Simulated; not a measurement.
## B2W (P6/mmm) under several functionals

Plane-wave DFT with scalar-relativistic PAW potentials. The same structure was relaxed (cell and atoms, symmetry kept) in separate runs at each level. No spin polarisation.

| level | cutoff (eV) | k mesh | V (Å³/atom) | a (Å) | c (Å) | B0 (GPa) |
| --- | --- | --- | --- | --- | --- | --- |
| LDA | 420 | 18×18×12 | 8.516 | 2.988 | 3.304 | – |
| PBE+D3(BJ) | 420 | 18×18×12 | 8.649 | 2.999 | 3.331 | – |
| r2SCAN | 500 | 18×18×12 | 8.744 | 3.006 | 3.351 | 330 |
| PBE | 420 | 18×18×12 | 8.861 | 3.020 | 3.366 | – |

Where does PBEsol (420 eV, k mesh 18×18×12) fall?

V (Å³/atom) 8.674, a (Å) 3.010, c (Å) 3.317, B0 (GPa) 338. Its volume is between those of PBE+D3(BJ) and r2SCAN. The usual order of volumes, LDA < PBEsol < PBE, holds here (8.516, 8.674, 8.861 Å³/atom). As a rule LDA overbinds; PBEsol, built on the gradient expansion of slowly varying densities, lies between LDA and PBE; PBE's stronger gradient term for exchange weakens bonds. Adding D3 to PBE changes the volume by -2.4 %; the term is attractive, so it pulls cells in. In metals the pairwise form ignores screening by the conduction electrons and often pulls in too far. r2SCAN lies 1.3 % under PBE in volume.

Spin–orbit coupling is left out, which can shift energies with elements as heavy as these.

Timing: 19 of the runs behind this (inputs of 3 atoms) took 23 s to 2.5 min of wall time each (median 38 s), on one thread of various Arm Neoverse and Intel Xeon processors. For example: PBEsol fixed-volume relaxation (7 runs), 23 to 26 s each; r2SCAN cell relaxation, 2.5 min. This isn't a like-for-like benchmark. The hosts were shared with other jobs. The program was a development build.
